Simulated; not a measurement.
# LaAg: strain and displacement

```
La Ag
1.0
     3.80799    0.00000    0.00000
     0.00000    3.80799    0.00000
     0.00000    0.00000    3.81828
La Ag
1 1
Direct
  0.50000 0.50000 0.50000
  0.00000 0.00000 0.00000
```

Atom numbers follow the list: La1, Ag2.

The cell is the one relaxed in the Materials Project (mp-1948), not relaxed further here; entries there can be hypothetical.

No spin–orbit coupling, which matters for the heavy atoms here.

Method: DFT, PBEsol, all-electron LAPW, scalar-relativistic.

Sampling and basis: a Γ-centred 10×10×10 k mesh, Fermi–Dirac smearing of 0.05 eV, basis error target 1 meV/atom, no spin polarisation.

The unchanged cell is at -2.41 GPa, so energy changes include a term −P ΔV where the volume moves.

In a metal, stresses and small energies carry noise from the k mesh.

x, y and z are the Cartesian axes of the cell as listed; fractional coordinates follow a strain, and an engineering shear is twice the off-diagonal strain component.

(1) With this change (x and y strained by -1.5 %, z held), what becomes of the energy and stress?

(2) With this change (xy engineering shear strain of +1.5 %), what becomes of the energy and stress?

(3) With this change (atom 2 (Ag) moved by (0.0173, 0.0173, 0.0173) Å), what becomes of the energy and stress and forces?

(4) What force constant does this one finite step give for Ag2 along its displacement (all its periodic images move with it)?

Results:

(1) Energy change -8 meV/atom; stress change (xx, yy, zz, yz, xz, xy) 1.52, 1.52, 1.46, 0.00, 0.00, 0.00 GPa, compression positive.

(2) Energy change under 1 meV/atom; stress change (xx, yy, zz, yz, xz, xy) 0.01, 0.01, 0.01, 0.00, 0.00, -0.30 GPa, compression positive.

(3) Energy change under 1 meV/atom; stress change (xx, yy, zz, yz, xz, xy) 0.01, 0.01, 0.01, 0.01, 0.01, 0.01 GPa, compression positive; change of the force on Ag2 (-0.033, -0.033, -0.033) eV/Å.

(4) k = −ΔF·u/|u|² = 1.88 eV/Å², so the force pulls the atom back.

Time and hardware: 4 timed runs behind this (inputs of 2 atoms) took 19 to 67 s of wall time each, on one thread (processor not recorded). The program was a development build.
